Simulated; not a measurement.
Runs of the program on ZrSiS. It takes space group P4/nmm (No. 129, tetragonal). Conventional cell: a = 3.544 Å, b = 3.544 Å, c = 8.055 Å, α = 90.00°, β = 90.00°, γ = 90.00°. Zr (site symmetry 4mm) is surrounded by 5 S at 2.65 to 2.82 Å and 4 Si at 2.82 Å. S (site symmetry 4mm) is surrounded by 5 Zr at 2.65 to 2.82 Å. Around Si (site symmetry -4m2) lie 4 Si at 2.51 Å and 4 Zr at 2.82 Å.

```tsv
task	level	spin	cell	k mesh	smearing	points for each segment of the path	gap on the mesh (eV)	pressure (GPa)	relaxed volume (Å³/atom)	largest force (eV/Å)
relaxation of cell and atoms	BLYP+D3(BJ)	off	relaxed	8 × 8 × 4	fermi-dirac 0.05 eV	-	none	0.0	16.65	-
single point	PBEsol	off	as given	8 × 8 × 4	gaussian 0.05 eV	-	none	-2.4	-	0.26
relaxation of cell and atoms	BLYP+D4	off	relaxed	8 × 8 × 4	fermi-dirac 0.05 eV	-	none	0.0	(a)	-
single point	PBE	off	as given	8 × 8 × 4	gaussian 0.015 eV	-	none	1.9	-	0.34
single point	PBE	off	as given	8 × 8 × 4	gaussian 0.05 eV	-	none	1.9	-	0.34
band structure	PBEsol+D3(BJ)	SOC, no magnetisation	as given	6 × 6 × 3	fermi-dirac 0.02 eV	14	-	-6.7	-	(b)
```

Alike in all rows: potentials or basis built-in PAW; cutoff (eV) 420.

Task: Estimate the missing entries.

Result: (a) 17.17; (b) 0.24.

Caveats: the PAW data sets come from PBE, with cores solved anew for the run's functional, which leaves a small shift of forces and pressure (some runs); pairwise dispersion overbinds metals, which lowers pressure and volume (some runs); the plane-wave basis is chosen anew once the cell has moved, so the energies of steps on either side of that aren't comparable (some runs).

A k mesh can miss the band edges, and rows without SOC leave out spin-orbit coupling on Zr.

A gap of «none» marks a metal or a gap under the smearing width.

Wall-clock times with 6 atoms in the input: PBEsol single point, 2 s; PBE single point (2 runs), 2.5 to 2.8 s each; BLYP+D4 cell relaxation, 14 s; BLYP+D3(BJ) cell relaxation, 14 s; PBEsol+D3(BJ) band structure with spin-orbit coupling, 54 s. They ran on 2 threads of Intel Xeon 6975P-C (Granite Rapids). Launch command: `dft run input.yaml --threads 2 --pin off --max-ram 5632MiB --backend cpu --events-out ev --progress --plain --runs-dir out`. Each time covers all that its run computed. The hosts were shared, so the times are rough. The program was a development build.
